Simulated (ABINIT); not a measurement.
YSi, 4 atoms in the cell. Symmetry: Cmcm, No. 63, orthorhombic system. Conventional cell: a = 4.287 Å, b = 10.568 Å, c = 3.834 Å, α = 90.00°, β = 90.00°, γ = 90.00°. Y (site symmetry m2m) is surrounded by 7 Si at 2.96 to 3.13 Å. Around Si (site symmetry m2m) lie 2 Si at 2.49 Å. The cell is a database's computed one.

- Program: ABINIT 10.8.3 (patched build)
- Task: single point
- Functional: r2SCAN
- Potentials or basis: JTH PAW PBE v2.0
- Cutoff: 517 eV
- k mesh: 3 × 3 × 3
- Occupations: fermi-dirac, width 0.05 eV
- Spin: no spin polarisation
- Fine-grid cutoff: 1034.03 eV

Potentials or basis: JTH PAW PBE v2.0.

Run with:

```bash
$ abinit run.abi > log 2>&1
```

Hardware: 1 thread of Arm Neoverse V1, with other jobs on the host.

**Question.** Estimate the wall time of this run.

**Answer.** Wall time 3.6 min on 1 thread of Arm Neoverse V1 (shared host), peak memory 0.19 GiB. Counts: scf iterations 36, mpi ranks 1, k points 8, bands 19, plane waves 2327.
